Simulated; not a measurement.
Crystal: SnS.

```xyz
4
Lattice="2.0740 -5.7400 0.0000 2.0740 5.7400 0.0000 0.0000 0.0000 4.1770" Properties=species:S:1:pos:R:3 pbc="T T T"
Sn    2.0740    4.3624    3.1327
Sn    2.0740   -4.3624    1.0442
S     2.0740    1.7335    3.1327
S     2.0740   -1.7335    1.0442
```

Measurements of this composition are mostly on another form, of space group No. 62.

```yaml
Program: an electronic-structure code
Task: relaxation of cell and atoms
Functional: PBE
Dispersion: D3(BJ)
Potentials_or_basis: built-in PAW
Cutoff: "420 eV (not typed: the program's choice for these potentials)"
k_mesh: 7 × 7 × 7
Occupations: fermi-dirac, width 0.05 eV
Spin: no spin polarisation
```

At the start: volume 24.86 Å³/atom.

Q: Where does the relaxation end?

A: It ends after 6 steps and the volume is 23.37 Å³/atom (-6.0 %); space group Cmcm (No. 63, to 0.05 Å).

Step by step:
| step | energy change (eV) | largest force (eV/Å) | volume (Å³) |
| --- | --- | --- | --- |
| 1 | 0.0000 | 0.4236 | 99.45 |
| 2 | -0.0875 | 0.0483 | 93.78 |
| 3 | -0.0881 | 0.0190 | 93.71 |
| 4 | -0.0896 | 0.0238 | 93.71 |
| 5 | -0.0899 | 0.0034 | 93.49 |
| 6 | -0.0888 | 0.0037 | 93.49 |

Final structure:
```
Sn S
1.0
     2.02801   -5.67652    0.00000
     2.02801    5.67652    0.00000
     0.00000    0.00000    4.06068
Sn S
2 2
Direct
  0.12335 0.87665 0.75000
  0.87665 0.12335 0.25000
  0.35226 0.64774 0.75000
  0.64774 0.35226 0.25000
```

Caveat: the plane-wave basis is chosen anew once the cell has moved, so the energies of steps on either side of that aren't comparable.

Time and hardware: the PBE+D3(BJ) cell relaxation behind this (4 atoms in its input) took 61 s on 2 threads of AMD EPYC (Zen 3), with a peak memory of 0.51 GiB. The command was `dft run input.yaml --threads 2 --pin off --max-ram 5632MiB --backend cpu --events-out ev --progress --plain --runs-dir out`. The host was shared, so the time is rough. The program was a development build.
